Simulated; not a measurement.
A relaxation computed with an electronic-structure code, from input to last step.

```yaml
crystal:
  lattice:
    - [4.284086117, 0.0, 0.0]
    - [0.0, 4.284086117, 0.0]
    - [0.0, 0.0, 4.284086117]
  atoms:
    - { symbol: Rb, position: [0.0, 0.0, 0.0] }
    - { symbol: Cd, position: [0.5, 0.5, 0.5] }
    - { symbol: F, position: [0.0, 0.5, 0.5] }
    - { symbol: F, position: [0.5, 0.0, 0.5] }
    - { symbol: F, position: [0.5, 0.5, 0.0] }
basis:
  ecutwfc: 420
kpoints:
  mp_grid: { grid: [6, 6, 6] }
hamiltonian:
  xc: pbe
scf:
  occupations: { method: gaussian, width: 0.02 }
output:
  forces: true
  stress: true
  eigenvalues: true
relax:
  adjacent_minimum: "off"
  f_tol: 0.008
  max_steps: 50
  cell: { stress_tol: 0.08, p_target: 12.0 }
```

```bash
dft run input.yaml --threads 1 --pin off --max-ram 2560MiB --backend cpu --events-out ev --progress --plain --runs-dir out
```

Computed with DFT PBE, scalar-relativistic, plane waves, PAW.

Of 4 frames 4 are shown, positions in Å and forces in eV/Å; the SCF threshold varies from step to step. Steps run on the plane waves of an earlier cell, with a Pulay correction in the pressure. The basis is chosen afresh for the last frame, the zero of the energies, and at times for earlier ones too; energy and pressure step there, also at an unchanged geometry. The relaxation lowers the enthalpy F + PV at the target pressure, so the free energy itself can rise.

```xyz
5
Lattice="4.2841 0.0000 0.0000 0.0000 4.2841 0.0000 0.0000 0.0000 4.2841" Properties=species:S:1:pos:R:3:forces:R:3 pbc="T T T" step=1 free_energy_over_end_meV_per_atom=-10.04 pressure_GPa=10.99
Rb    0.0000    0.0000    0.0000    0.0000    0.0000    0.0000
Cd    2.1420    2.1420    2.1420    0.0000    0.0000    0.0000
F     0.0000    2.1420    2.1420    0.0000    0.0000    0.0000
F     2.1420    0.0000    2.1420    0.0000    0.0000    0.0000
F     2.1420    2.1420    0.0000    0.0000    0.0000    0.0000
5
Lattice="4.2682 0.0000 0.0000 0.0000 4.2682 0.0000 0.0000 0.0000 4.2682" Properties=species:S:1:pos:R:3:forces:R:3 pbc="T T T" step=2 free_energy_over_end_meV_per_atom=2.08 pressure_GPa=12.24
Rb    0.0000    0.0000    0.0000    0.0000    0.0000    0.0000
Cd    2.1341    2.1341    2.1341    0.0000    0.0000    0.0000
F     0.0000    2.1341    2.1341    0.0000    0.0000    0.0000
F     2.1341    0.0000    2.1341    0.0000    0.0000    0.0000
F     2.1341    2.1341    0.0000    0.0000    0.0000    0.0000
5
Lattice="4.2713 0.0000 0.0000 0.0000 4.2713 0.0000 0.0000 0.0000 4.2713" Properties=species:S:1:pos:R:3:forces:R:3 pbc="T T T" step=3 free_energy_over_end_meV_per_atom=-0.35 pressure_GPa=12.00
Rb    0.0000    0.0000    0.0000    0.0000    0.0000    0.0000
Cd    2.1356    2.1356    2.1356    0.0000    0.0000    0.0000
F     0.0000    2.1356    2.1356    0.0000    0.0000    0.0000
F     2.1356    0.0000    2.1356    0.0000    0.0000    0.0000
F     2.1356    2.1356    0.0000    0.0000    0.0000    0.0000
5
Lattice="4.2713 0.0000 0.0000 0.0000 4.2713 0.0000 0.0000 0.0000 4.2713" Properties=species:S:1:pos:R:3:forces:R:3 pbc="T T T" step=4 free_energy_over_end_meV_per_atom=0.00 pressure_GPa=11.94
Rb    0.0000    0.0000    0.0000    0.0000    0.0000    0.0000
Cd    2.1356    2.1356    2.1356    0.0000    0.0000    0.0000
F     0.0000    2.1356    2.1356    0.0000    0.0000    0.0000
F     2.1356    0.0000    2.1356    0.0000    0.0000    0.0000
F     2.1356    2.1356    0.0000    0.0000    0.0000    0.0000
```

Time: 16 s on 1 thread of AMD EPYC 7R43 64-Core Processor (Zen 3), on a shared host, peak memory 0.42 GiB.